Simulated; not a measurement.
ZrH: how the free axis answers a strain

ZrH, P4_2/mmc, a = 3.243 Å, c = 4.982 Å. The structure is a COD entry; whether it is the stable form wasn't checked. The program: r2SCAN, PAW, 500 eV, Γ-centred 16×16×10 mesh on 4 atoms, Gaussian smearing 0.10 eV; no spin polarisation. Series: biaxial strain in the a-b plane, c and atoms relaxed; x is the strain in per cent. y is the change of c in per cent of 4.982 Å.

| x (%) | y (%) |
| --- | --- |
| -3.0 | ? |
| -2.0 | 1.91 |
| -1.0 | 1.00 |
| 0.0 | 0.00 |
| 1.0 | -1.04 |
| 2.0 | -2.14 |
| 3.0 | -3.25 |

**Question.** Fit y = c1 x + c2 x² to the other rows, say what c1 measures, and predict the missing y.

**Answer.** Least squares on the rows shown. y = −1.011 x − 0.02538 x². With no stress along c, c1 = −2C13/C33 = -1.011. At x = -3.0 the fit asked for gives 2.80 %. The run gave 2.82 %, so the fit is 0.02 % too low, within twice the rms miss on the fitted rows (0.01 %).

Wall times with 4 atoms in the input, where recorded: r2SCAN single point, 33 s; r2SCAN cell relaxation (6 runs), 2 to 3.1 min each. They ran on one thread of Arm Neoverse V1. Each time covers all that its run computed. The hosts were shared with other jobs. The program was a development build.
